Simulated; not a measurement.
BN: Cu interstitial

Theory: DFT PBE+D3(BJ), scalar-relativistic, plane waves, PAW. (420 eV cutoff, 2×2×2 k-mesh, Gaussian smearing of 0.01 eV, collinear spin)

Host crystal, relaxed:

```yaml
crystal:
  lattice:
    - [1.25306, 0.72345, 3.29488]
    - [-1.25306, 0.72345, 3.29488]
    - [0.00000, -1.44691, 3.29488]
  atoms:
    - { symbol: B, position: [0.99970, 0.99970, 0.99970] }
    - { symbol: N, position: [0.33274, 0.33274, 0.33274] }
```

Supercell of 48 atoms, rows in host cell vectors: -3 2 2; -3 3 -1; -3 -1 3. Atoms relax at the host's cell, keeping the symmetry that the supercell leaves at the site. The cell is small, so energies carry finite-size errors of tenths of an eV. The host's Kohn–Sham gap is 4.16 eV. Atoms are taken from and returned to the elements' standard states. Charged cells are corrected for image charges with the computed static dielectric tensor (mean 5.4) and aligned with the host's potential at far atoms (alignment terms reach 0.52 eV). No band-filling term is added, and the Fermi level counts from the host's valence band top.

Starting moments were lost in some runs.

Defect: Cu interstitial at (0.438, 0.500, 0.625) of the host cell.

(1) What is the formation energy of the neutral defect?

(2) Does the neutral defect carry a moment, and how do its surroundings relax?

(3) Charges +1, 0 were computed. Which is stable where in the gap?

## Answers

(1) 4.64 eV.

(2) It changes the cell's moment by 0.75 μB (a fraction, from partly filled bands). The nearest neighbours before are 1 N at 1.88 Å, 1 N at 1.89 Å, 1 B at 1.92 Å, 1 B at 2.02 Å, 1 N at 2.08 Å, 1 N at 2.18 Å, 1 B at 2.21 Å, 1 B at 2.22 Å; after relaxation the atoms near the site are 1 N at 2.04 Å, 1 B at 2.05 Å, 1 B at 2.19 Å, 1 B at 2.23 Å, 1 N at 2.27 Å, 1 N at 2.43 Å, 1 B at 2.57 Å, 1 B at 2.63 Å; the largest move is 0.57 Å.

(3) Among the charges computed the stable one is +1 at the valence band top, changing to 0 at 3.34 eV. In charge 0 the cell has partly filled bands: a level of the defect may be part filled, the carrier may sit in the host's bands, or levels may cross between the k points, so transitions that involve it are doubtful. Other sites of the defect weren't tried. Levels between neighbouring charges: (+1/0) 3.34 eV.

Wall times, where recorded: PBE+D3(BJ) single point (48 atoms), 5.4 s; PBE+D3(BJ) relaxation (2 runs, 49 atoms), 4.6 to 13 min each. They ran on 4 threads of Arm Neoverse V2. Launch command: `dft run input.yaml --threads 4 --pin off --max-ram 10240MiB --backend cpu --events-out ev --progress --plain --runs-dir out`. The times give a sense of scale, and aren't a controlled comparison. The machines were shared, and the program was a development build.
